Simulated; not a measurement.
**Sb: the effect of functional**

The system is Sb.

```xyz
2
Lattice="3.1836 0.0000 0.0000 0.0000 4.4328 0.0000 -0.0397 0.0000 4.4923" Properties=species:S:1:pos:R:3 pbc="T T T"
Sb    0.0267    1.1082    1.0834
Sb    3.1173    3.3246    3.4089
```

This isn't the form of Sb at room conditions, which is rhombohedral.

The cell isn't the ideal one: volume scaled by 1.06.

Alike in all runs:

```yaml
Program: an electronic-structure code
Task: single point
Potentials_or_basis: all-electron LAPW, scalar-relativistic
Cutoff: 194 eV (chosen from the basis error)
Basis_error_allowed: 0.001 eV/atom
k_mesh: 9 × 6 × 6
Occupations: fermi-dirac, width 0.05 eV
Spin: no spin polarisation
```

Task: One run gave: pressure -3.6 GPa; largest force 0.09 eV/Å. Which functional did it use?
A. LDA
B. r2SCAN
C. PBEsol

Result: B.

| functional | pressure (GPa) | largest force (eV/Å) |
| --- | --- | --- |
| LDA | -5.7 | 0.08 |
| PBEsol | -4.8 | 0.06 |
| r2SCAN | -3.6 | 0.09 |

Runs at the PBE level aren't shown here.

Wall time of the runs with 2 atoms in the input: PBEsol single point, 30 s; LDA single point, 30 s; r2SCAN single point, 33 s. They ran on one thread of Intel Xeon at 2.7 GHz. This isn't a like-for-like benchmark. The hosts were shared, and the program was a development build.
